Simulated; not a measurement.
A plane-wave DFT run (scalar-relativistic PAW potentials unless the input names others): input and command.

```yaml
crystal:
  lattice:
    - [7.40550514, 0.0, 0.0]
    - [0.0, 7.40550514, 0.0]
    - [0.0, 0.0, 4.36522548]
  Atoms:
    - { symbol: K, position: [0.0, 0.5, 0.5] }
    - { symbol: K, position: [0.5, 0.0, 0.5] }
    - { symbol: Pt, position: [0.0, 0.0, 0.0] }
    - { symbol: Br, position: [0.76573019, 0.76573019, 0.0] }
    - { symbol: Br, position: [0.23426981, 0.23426981, 0.0] }
    - { symbol: Br, position: [0.76573019, 0.23426981, 0.0] }
    - { symbol: Br, position: [0.23426981, 0.76573019, 0.0] }
basis:
  ecutwfc: 420
kpoints:
  mp_grid: { grid: [4, 4, 6] }
hamiltonian:
  xc: pbe
scf:
  occupations: { method: gaussian, width: 0.05 }
  max_iter: 100
output:
  forces: true
  eigenvalues: true
  stress: true
```

```bash
dft run input.yaml --threads 2 --pin off --max-ram 2560MiB --backend cpu --events-out ev --progress --plain --runs-dir out
```

What is wrong with this input?

The program refuses it, because of a misspelt key (the key crystal.atoms typed as Atoms). With the key spelt rightly it is accepted.

Abridged log:
```
Error: YAML parse error: error: line 6 column 3: unknown field `Atoms`, expected one of checkpoint, saddle_side, structure_sha256, lattice, periodic, space_group, setting, atoms, reduce_to_primitive, conventional_axes, supercell, defects, symmetry, host
 --> <input>:6:3
  |
4 |     - [0.0, 7.40550514, 0.0]
5 |     - [0.0, 0.0, 4.36522548]
6 |   Atoms:
  |   ^ unknown field `Atoms`, expected one of checkpoint, saddle_side, structure_sha256, lattice, periodic, space_group, setting, atoms, reduce_to_primitive, conventional_axes, supercell, defects, symmetry, host
7 |     - { symbol: K, position: [0.0, 0.5, 0.5] }
8 |     - { symbol: K, position: [0.5, 0.0, 0.5] }
  |
```